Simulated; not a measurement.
Input, command and steps of a relaxation.

```yaml
crystal:
  lattice:
    - [0.0, 4.1915172139, 4.1915172139]
    - [4.1915172139, 0.0, 4.1915172139]
    - [4.1915172139, 4.1915172139, 0.0]
  atoms:
    - { symbol: Co, position: [0.5, 0.5, 0.5], spin: 2.46 }
    - { symbol: Co, position: [0.75, 0.75, 0.75], spin: 2.46 }
    - { symbol: Rh, position: [0.125, 0.125, 0.625] }
    - { symbol: Rh, position: [0.125, 0.125, 0.125] }
    - { symbol: Rh, position: [0.125, 0.625, 0.125] }
    - { symbol: Rh, position: [0.625, 0.125, 0.125] }
    - { symbol: O, position: [0.8830716974, 0.3507849077, 0.8830716974] }
    - { symbol: O, position: [0.8830716974, 0.8830716974, 0.8830716974] }
    - { symbol: O, position: [0.8830716974, 0.8830716974, 0.3507849077] }
    - { symbol: O, position: [0.3669283026, 0.3669283026, 0.8992150923] }
    - { symbol: O, position: [0.3669283026, 0.8992150923, 0.3669283026] }
    - { symbol: O, position: [0.3507849077, 0.8830716974, 0.8830716974] }
    - { symbol: O, position: [0.3669283026, 0.3669283026, 0.3669283026] }
    - { symbol: O, position: [0.8992150923, 0.3669283026, 0.3669283026] }
basis:
  ecutwfc: 420
kpoints:
  mp_grid: { grid: [8, 8, 8] }
hamiltonian:
  xc: pbe
scf:
  occupations: { method: gaussian, width: 0.02 }
output:
  forces: true
  stress: true
  eigenvalues: true
  populations: true
magnetization:
  spin_polarized: true
relax:
  adjacent_minimum: "off"
  f_tol: 0.01
  max_steps: 30
```

```bash
dft run input.yaml --threads 4 --pin off --max-ram 10240MiB --backend cpu --events-out ev --progress --plain --runs-dir out
```

All numbers below come from DFT PBE, scalar-relativistic, plane waves, PAW.

The volume is held at 0.94 times that of the relaxed cell.

Of 4 frames 3 are shown, positions in Å and forces in eV/Å; the SCF threshold varies from step to step.

```xyz
14
Lattice="0.0000 4.1915 4.1915 4.1915 0.0000 4.1915 4.1915 4.1915 0.0000" Properties=species:S:1:pos:R:3:forces:R:3 pbc="T T T" step=1 free_energy_over_end_meV_per_atom=0.73
Co    4.1915    4.1915    4.1915    0.0000    0.0000    0.0000
Co    6.2873    6.2873    6.2873    0.0000    0.0000    0.0000
Rh    3.1436    3.1436    1.0479    0.0000    0.0000    0.0000
Rh    1.0479    1.0479    1.0479    0.0000    0.0000    0.0000
Rh    3.1436    1.0479    3.1436    0.0000    0.0000    0.0000
Rh    1.0479    3.1436    3.1436    0.0000    0.0000    0.0000
O     5.1717    7.4028    5.1717    0.1311   -0.1311    0.1311
O     7.4028    7.4028    7.4028   -0.1311   -0.1311   -0.1311
O     5.1717    5.1717    7.4028    0.1311    0.1311   -0.1311
O     5.3071    5.3071    3.0760   -0.1311   -0.1311    0.1311
O     5.3071    3.0760    5.3071   -0.1311    0.1311   -0.1311
O     7.4028    5.1717    5.1717   -0.1311    0.1311    0.1311
O     3.0760    3.0760    3.0760    0.1311    0.1311    0.1311
O     3.0760    5.3071    5.3071    0.1311   -0.1311   -0.1311
14
Lattice="0.0000 4.1915 4.1915 4.1915 0.0000 4.1915 4.1915 4.1915 0.0000" Properties=species:S:1:pos:R:3:forces:R:3 pbc="T T T" step=2 free_energy_over_end_meV_per_atom=0.25
Co    4.1915    4.1915    4.1915    0.0000    0.0000    0.0000
Co    6.2873    6.2873    6.2873    0.0000    0.0000    0.0000
Rh    3.1436    3.1436    1.0479    0.0000    0.0000    0.0000
Rh    1.0479    1.0479    1.0479    0.0000    0.0000    0.0000
Rh    3.1436    1.0479    3.1436    0.0000    0.0000    0.0000
Rh    1.0479    3.1436    3.1436    0.0000    0.0000    0.0000
O     5.1744    7.4001    5.1744    0.0761   -0.0761    0.0761
O     7.4001    7.4001    7.4001   -0.0761   -0.0761   -0.0761
O     5.1744    5.1744    7.4001    0.0761    0.0761   -0.0761
O     5.3043    5.3043    3.0787   -0.0761   -0.0761    0.0761
O     5.3043    3.0787    5.3043   -0.0761    0.0761   -0.0761
O     7.4001    5.1744    5.1744   -0.0761    0.0761    0.0761
O     3.0787    3.0787    3.0787    0.0761    0.0761    0.0761
O     3.0787    5.3043    5.3043    0.0761   -0.0761   -0.0761
14
Lattice="0.0000 4.1915 4.1915 4.1915 0.0000 4.1915 4.1915 4.1915 0.0000" Properties=species:S:1:pos:R:3:forces:R:3 pbc="T T T" step=4 free_energy_over_end_meV_per_atom=0.00
Co    4.1915    4.1915    4.1915    0.0000    0.0000    0.0000
Co    6.2873    6.2873    6.2873    0.0000    0.0000    0.0000
Rh    3.1436    3.1436    1.0479    0.0000    0.0000    0.0000
Rh    1.0479    1.0479    1.0479    0.0000    0.0000    0.0000
Rh    3.1436    1.0479    3.1436    0.0000    0.0000    0.0000
Rh    1.0479    3.1436    3.1436    0.0000    0.0000    0.0000
O     5.1782    7.3963    5.1782    0.0003   -0.0003    0.0003
O     7.3963    7.3963    7.3963   -0.0003   -0.0003   -0.0003
O     5.1782    5.1782    7.3963    0.0003    0.0003   -0.0003
O     5.3006    5.3006    3.0824   -0.0003   -0.0003    0.0003
O     5.3006    3.0824    5.3006   -0.0003    0.0003   -0.0003
O     7.3963    5.1782    5.1782   -0.0003    0.0003    0.0003
O     3.0824    3.0824    3.0824    0.0003    0.0003    0.0003
O     3.0824    5.3006    5.3006    0.0003   -0.0003   -0.0003
```

Time: 63 s on 4 threads of Arm Neoverse V2, on a shared host, peak memory 1 GiB.

The state reached may not be the lowest one. The program reads another magnetic order as possibly lower. Moments started parallel, and an antiferromagnetic order may lie lower.